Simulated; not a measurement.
**Telling polymorphs of Li3CuS2 apart by Cu-63**

Method: Kohn–Sham DFT, PBE, plane waves and PAW, scalar-relativistic, 420 eV cutoff. Q(Cu-63) = -220.0 mb, I = 3/2. The cells come from the Materials Project (computed, not necessarily observed phases), with the atoms as given. Spin–orbit coupling is left out.

(1) A calculated Cu-63 parameter set reads: |C_Q| = 52.0 MHz, η = 0.00. Which structure does it belong to?
A. I4_132, 24 atoms in the cell run; Cu site: 2 S at 2.14 Å, angle 180°
B. P2_1/c, 24 atoms in the cell run; Cu site: 2 S at 2.15–2.16 Å, angle 165°; also 1 S at 3.13 Å
C. Pbcn, 24 atoms in the cell run; Cu site: 4 S at 2.37–2.41 Å

Answers

(1) A. Li3CuS2 in I4_132 gives |C_Q| = 52.0 MHz, η = 0.00; there Cu has 2 S at 2.14 Å, angle 180°. Li3CuS2 in Pbcn gives |C_Q| = 6.67 MHz, η = 0.75; there Cu has 4 S at 2.37–2.41 Å. Li3CuS2 in P2_1/c gives |C_Q| = 44.0 MHz, η = 0.39; there Cu has 2 S at 2.15–2.16 Å, angle 165°; also 1 S at 3.13 Å.

Run times: 3 timed runs behind this (inputs of 24 atoms) needed 26 s to 2.8 min of wall time each, on one thread of Arm Neoverse V1 or Intel Xeon 6975P-C (Granite Rapids). The hosts were shared, and the program was a development build.
